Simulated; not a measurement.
Input and command of a calculation (plane waves; scalar-relativistic PAW potentials unless the input names others):

```yaml
crystal:
  lattice:
    - [4.5237281585, 0.0, 0.0]
    - [-2.2618640793, 3.917663505, 0.0]
    - [0.0, 0.0, 41.0301608556]
  atoms:
    - { symbol: Te, position: [0.0, 0.0, 0.4114199248] }
    - { symbol: Bi, position: [0.3333333333, 0.6666666667, 0.4519435073] }
    - { symbol: Te, position: [0.6666666667, 0.3333333333, 0.5] }
    - { symbol: Bi, position: [0.0, 0.0, 0.5480564927] }
    - { symbol: Te, position: [0.3333333333, 0.6666666667, 0.5885800752] }
  periodic: [true, true, false]
basis:
  ecutwfc: 420
kpoints:
  mp_grid: { grid: [1, 1, 1] }
hamiltonian:
  xc: pbe
  dispersion: d3bj
scf:
  occupations: { method: gaussian, width: 0.02 }
  max_iter: 75
output:
  forces: true
  eigenvalues: true
  stress: true
```

```bash
dft run input.yaml --threads 4 --pin off --max-ram 10240MiB --backend cpu --events-out ev --progress --plain --runs-dir out
```

Abridged log:
```
Pseudopotentials: kind: paw
Pseudopotential: Te, paw, valence charge 16, recommended cutoff 420 eV (normal)
Pseudopotential: Bi, paw, valence charge 15, recommended cutoff 420 eV (normal)
Functional definition: PBE
Crystal: 5 atoms, lattice volume = 727.155 Å³
Basis set: ecut = 420 eV, 14207 PW (Γ), exchange–correlation on 64×64×576 points (8 copies of the dense FFT grid, shifted against one another)
Bands: 47, of which v1, the nominal top of the filled ones, is band 39 counted from 1 (38 counted from 0)
Symmetry: 12 space group operations
Space group: P-3m1 (ITA 164), of the structure as read, at distance tolerance 9.0e-5 Å
k-points: 1
Initial density: superposition of atomic densities (neutral atoms: chi_scale 0, normalization atom), corrected by the library's trained network
Initial wavefunctions: pseudopotential atomic-orbital guess
Functional: x = pbe(κ = 0.804, μ = 0.21951497), c = pbe(β = 0.06672455)
SCF iter   1: F=—  HF=-45720.682857 eV  |F-HF|=—  |Δ(HF+E_count)|=         —  Δρ=9.64e-3  dr2=1.78e0  ethr=1.77e-3  ⟨swp⟩=18.0  Hψ=253  notcnv=0
SCF iter   2: F=—  HF=-45720.728431 eV  |F-HF|=—  |Δ(HF+E_count)|=   4.56e-2  Δρ=8.37e-3  dr2=4.28e0  ethr=1.77e-3  ⟨swp⟩=4.0  Hψ=87  notcnv=0  defer=2  recentre
SCF iter   3: F=—  HF=-45720.583429 eV  |F-HF|=—  |Δ(HF+E_count)|=   1.45e-1  Δρ=6.65e-3  dr2=1.71e0  ethr=1.77e-3  ⟨swp⟩=4.0  Hψ=67  notcnv=0  defer=2
SCF iter   4: F=—  HF=-45720.468132 eV  |F-HF|=—  |Δ(HF+E_count)|=   1.15e-1  Δρ=2.20e-3  dr2=8.00e-2  ethr=1.77e-3  ⟨swp⟩=2.0  Hψ=70  notcnv=0  defer=2
SCF iter   5: F=—  HF=-45720.488357 eV  |F-HF|=—  |Δ(HF+E_count)|=   2.02e-2  Δρ=7.43e-4  dr2=1.35e-2  ethr=1.03e-4  ⟨swp⟩=3.0  Hψ=83  notcnv=0  defer=2
SCF iter   6: F=—  HF=-45720.489418 eV  |F-HF|=—  |Δ(HF+E_count)|=   1.06e-3  Δρ=2.41e-4  dr2=4.39e-4  ethr=1.73e-5  ⟨swp⟩=2.0  Hψ=65  notcnv=0  defer=2
SCF iter   7: F=—  HF=-45720.489943 eV  |F-HF|=—  |Δ(HF+E_count)|=   5.25e-4  Δρ=5.70e-5  dr2=3.05e-5  ethr=5.63e-7  ⟨swp⟩=3.0  Hψ=79  notcnv=0  defer=2
SCF iter   8: F=—  HF=-45720.490240 eV  |F-HF|=—  |Δ(HF+E_count)|=   2.97e-4  Δρ=1.68e-5  dr2=9.93e-6  ethr=3.91e-8  ⟨swp⟩=3.0  Hψ=85  notcnv=0  defer=2
SCF iter   9: F=—  HF=-45720.490241 eV  |F-HF|=—  |Δ(HF+E_count)|=   1.26e-6  Δρ=4.65e-6  dr2=1.57e-7  ethr=1.27e-8  ⟨swp⟩=3.0  Hψ=92  notcnv=0  defer=2
SCF iter  10: F=-45720.490241 eV  HF=-45720.490241 eV  |F-HF|=2.16e-8  |Δ(HF+E_count)|=   1.26e-7  Δρ=2.08e-6  dr2=5.93e-8  ethr=1.28e-10  ⟨swp⟩=20.0  Hψ=269  notcnv=0
SCF 1 converged in 10 iterations: F = -45720.490241 eV  dr2 = 5.93e-8
SCF converged after 10 iterations
Free energy (F): -45720.490241 eV
Harris-Foulkes:  -45720.490241 eV  (|F-HF|=2.16e-8)
Internal energy: -45720.490241 eV  (E = F + TS)
E sigma→0 (E₀):  -45720.490241 eV
Fermi energy:    -5.875774 eV
  E_disp       = -1.686325  (pairwise vdW)
--- Forces (eV/Å), atoms counted from 1 ---
  atom   1  Te     0.00000000     0.00000000     0.66173587
  atom   2  Bi     0.00000000     0.00000000    -0.24852583
  atom   3  Te     0.00000000     0.00000000     0.00000000
  atom   4  Bi     0.00000000     0.00000000     0.24852583
  atom   5  Te     0.00000000     0.00000000    -0.66173587
--- 2D stress c σ (N/m, compression-positive) ---
       27.715592       0.000000       0.000000
        0.000000      27.715592       0.000000
        0.000000       0.000000       0.000000
  P = ½ c Tr σ = 27.7156 N/m
```

Question: What is wrong with this input?

Answer: The fault is one k-point for a small cell (kpoints.mp_grid.grid: [6, 6, 1] → [1, 1, 1], the first being the value of the sound run). Setting it back cures it. The run converged all the same, with an energy at zero smearing 3.1 eV/atom above the reference's, largest force 0.662 eV/Å, gap on the mesh 1.08 eV, so convergence alone doesn't show that an input is right. A reference run on usual settings, whose relaxation ended at this geometry, converged, and the end of its own relaxation has largest force 0.009 eV/Å, gap on the mesh 0.74 eV.

Time: 1.2 s on 4 threads of Arm Neoverse V2, on a shared host, peak memory 0.61 GiB.